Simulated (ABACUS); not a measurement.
# YTe: equation of state with PBE

YTe:

```
Te Y
1.0
     0.00000    3.04000    3.04000
     3.04000    0.00000    3.04000
     3.04000    3.04000    0.00000
Te Y
1 1
Cartesian
  0.0000 0.0000 0.0000
  3.0400 3.0400 3.0400
```

| Property | Result |
| --- | --- |
| Program | ABACUS 3.10.1 |
| Task | equation of state |
| Functional | PBE |
| Potentials or basis | PseudoDojo NC SR 0.4.1 PBE standard |
| Cutoff | 1129 eV |
| Density cutoff | 4517 eV |
| Basis | plane waves |
| k mesh | 8 × 8 × 8 |
| Occupations | fermi-dirac, width 0.05 eV |
| Spin | no spin polarisation |

The equilibrium volume is 29.39 Å³/atom, the bulk modulus is 62 GPa and the pressure derivative of the bulk modulus is 4.3.

Energy against volume, from the lowest point:
```
volume (Å³/atom)  energy (meV/atom)
          26.409              70.21
          26.971              44.46
          27.533              25.17
          28.094              11.70
          28.656               3.48
          29.218               0.00
          29.780               0.80
```

All runs of the series together: 84 s on 4 threads of Intel(R) Xeon(R) Platinum 8488C (Sapphire Rapids), on a shared host.

Spin-orbit coupling is left out, which matters for the levels of Te. PBE usually gives volumes a little too large and moduli too small.
